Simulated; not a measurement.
**HfRu: moving Hf off its site**

HfRu, Pm-3m, a = 3.225 Å (as given, not relaxed at this level: 1.1 GPa). The structure is a COD entry; whether it is the stable form wasn't checked. The program: r2SCAN, PAW, 500 eV, Γ-centred 14×14×14 mesh on 2 atoms, Gaussian smearing 0.15 eV; no spin polarisation.

```
CELL_PARAMETERS angstrom
3.22500 0.00000 0.00000
0.00000 3.22500 0.00000
0.00000 0.00000 3.22500
ATOMIC_POSITIONS crystal
Hf 0.00000 0.00000 0.00000
Ru 0.50000 0.50000 0.50000
```

Atom 1 (Hf) moves by x along the unit vector (0.577, 0.577, 0.577), with its periodic images; all else is held. y is the free energy of the cell over the start, F the force along the path summed over the moved atoms. Symmetry makes y even in x.

```tsv
x (Å)	y (meV)	F (eV/Å)
-0.5000	?	?
-0.2500	220.9	1.80
0.0000	0.0	0.00
0.0625	13.5	-0.43
0.1250	54.4	-0.88
0.1875	123.2	-1.33
0.3125	348.8	-2.31
0.3750	513.6	-2.99
0.4375	726.5	-3.84
```

Fit y = c2 x² + c4 x⁴ to the energies of the other rows, give the force constant, and predict energy and force of the missing row.

Least squares on the rows shown. y = 3366.1 x² + 2198.1 x⁴. The force constant is 2 c2 = 6.73 eV/Å² (for all images moving together, not for a lone atom). With two atoms in a cubic cell this is the optical mode at Γ (in a metal it hangs on mesh and smearing): ω = 521.5 √(2 c2/μ) = 168 cm⁻¹ for μ = 64.53 u. The force −dy/dx at the missing row is 4.47 eV/Å (computed 4.85). With a term in x⁶ added, the coefficient of x² becomes 3508, 4 % more, which shows how far this figure hangs on the form. At x = -0.5000 the fit asked for gives 978.9 meV. The run gave 997.3 meV, so the fit is 18.4 meV too low, 1.8 % of the span of the series, against an rms of 1.9 meV on the fitted rows. The row lies outside the fitted range. With a term in x⁶ added, a fit to the same known rows predicts 1004.3 meV, so most of the miss is curvature that the known rows already hold.

Spin–orbit coupling is left out, which can shift energies with elements as heavy as these.

Cost: 9 of the runs behind this (r2SCAN single point; inputs of 2 atoms) needed 5.3 to 31 s of wall time each (median 20 s), on one thread of Intel Xeon 6975P-C (Granite Rapids). Launch command: `dft run input.yaml --threads 1 --pin off --max-ram 2560MiB --backend cpu --events-out ev --progress --plain --runs-dir out`. The hosts were shared, so the times are rough. The program was a development build.
